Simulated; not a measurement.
**InGaP2: the effect of functional**

The system is InGaP2.

```
In Ga P
1.0
     2.05405    1.18591    6.72165
    -2.05405    1.18591    6.72165
     0.00000   -2.37181    6.72165
In Ga P
1 1 2
Direct
  0.49975 0.49975 0.49975
  0.99978 0.99978 0.99978
  0.37004 0.37004 0.37004
  0.88043 0.88043 0.88043
```

The cell comes from a database or a generator and needn't be the stable form of this composition.

The cell isn't the ideal one: volume scaled by 1.04.

Alike in all runs:

```yaml
Program: an electronic-structure code
Task: single point
Potentials_or_basis: built-in PAW
k_mesh: 8 × 8 × 8
Occupations: fermi-dirac, width 0.05 eV
Spin: no spin polarisation
```

Task: One run gave: gap on the mesh 0.16 eV; pressure -6.4 GPa; largest force 0.10 eV/Å. Which functional did it use?
A. LDA
B. r2SCAN
C. PBEsol

Result: A.

```csv
functional,cutoff,gap on the mesh (eV),pressure (GPa),largest force (eV/Å)
LDA,420 eV (not typed: the program's choice for these potentials),0.16,-6.4,0.10
PBEsol,420 eV (not typed: the program's choice for these potentials),0.27,-4.8,0.08
r2SCAN,500 eV (not typed: the program's choice for these potentials),0.72,-4.4,0.10
```

Caveats: spin-orbit coupling is left out, which moves the levels of the heavy elements; the PAW data sets come from PBE, with cores solved anew for the run's functional, which leaves a small shift of forces and pressure.

A k mesh can miss the band edges.

Runs at the PBE level aren't shown here.

Wall times with 4 atoms in the input: PBEsol single point, 8 s; LDA single point, 11 s; r2SCAN single point, 17 s. They ran on one thread of Intel Xeon at 2.3 GHz. Launch command: `dft run input.yaml --threads 1 --pin off --max-ram 3584MiB --backend cpu --events-out ev --progress --plain --runs-dir out`. Each time covers all that its run computed. The hosts were shared with other jobs. The program was a development build.
